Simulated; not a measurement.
Crystal: TiAg.

```
Ag Ti
1.0
     2.90381    0.00000    0.00000
     0.00000    2.90381    0.00000
     0.00000    0.00000    8.13270
Ag Ti
2 2
Cartesian
  1.4519 0.0000 5.0972
  0.0000 1.4519 3.0355
  1.4519 0.0000 0.9476
  0.0000 1.4519 7.1851
```

The cell comes from a database or a generator and needn't be the stable form of this composition.

| Property | Result |
| --- | --- |
| Program | unnamed code |
| Task | relaxation of cell and atoms |
| Functional | BLYP |
| Potentials or basis | built-in PAW |
| Cutoff | 420 eV (not typed: the program's choice for these potentials) |
| k mesh | 9 × 9 × 4 |
| Occupations | fermi-dirac, width 0.05 eV |
| Spin | no spin polarisation |

At the start: volume 17.14 Å³/atom.

Q: How do energy, volume and symmetry change on relaxing?

A: It ends after 8 steps and the volume is 18.43 Å³/atom (+7.5 %); space group P4/nmm (No. 129, to 0.05 Å).

Step by step:
```tsv
step	energy change (eV)	largest force (eV/Å)	volume (Å³)
1	0.0000	0.2983	68.58
2	-0.0573	0.3591	77.87
3	-0.1248	0.0216	74.44
4	-0.1264	0.0579	73.46
5	-0.1271	0.0030	73.71
6	-0.1285	0.0029	73.71
7	-0.1286	0.0011	73.72
8	-0.1286	0.0011	73.72
```

Final structure:
```yaml
crystal:
  lattice:
    - [2.95725, 0.00000, 0.00000]
    - [0.00000, 2.95725, 0.00000]
    - [0.00000, 0.00000, 8.42971]
  atoms:
    - { symbol: Ag, position: [0.50000, 0.00000, 0.63370] }
    - { symbol: Ag, position: [0.00000, 0.50000, 0.36630] }
    - { symbol: Ti, position: [0.50000, 0.00000, 0.11108] }
    - { symbol: Ti, position: [0.00000, 0.50000, 0.88892] }
```

Caveat: the plane-wave basis is chosen anew once the cell has moved, so the energies of steps on either side of that aren't comparable; the PAW data sets come from PBE, with cores solved anew for the run's functional, which leaves a small shift of forces and pressure.

Time and hardware: the BLYP cell relaxation behind this (4 atoms in its input) took 23 s of wall time on 2 threads of Arm Neoverse V2, with a peak memory of 0.42 GiB. Launch command: `dft run input.yaml --threads 2 --pin off --max-ram 5632MiB --backend cpu --events-out ev --progress --plain --runs-dir out`. The host was shared, and the program was a development build.
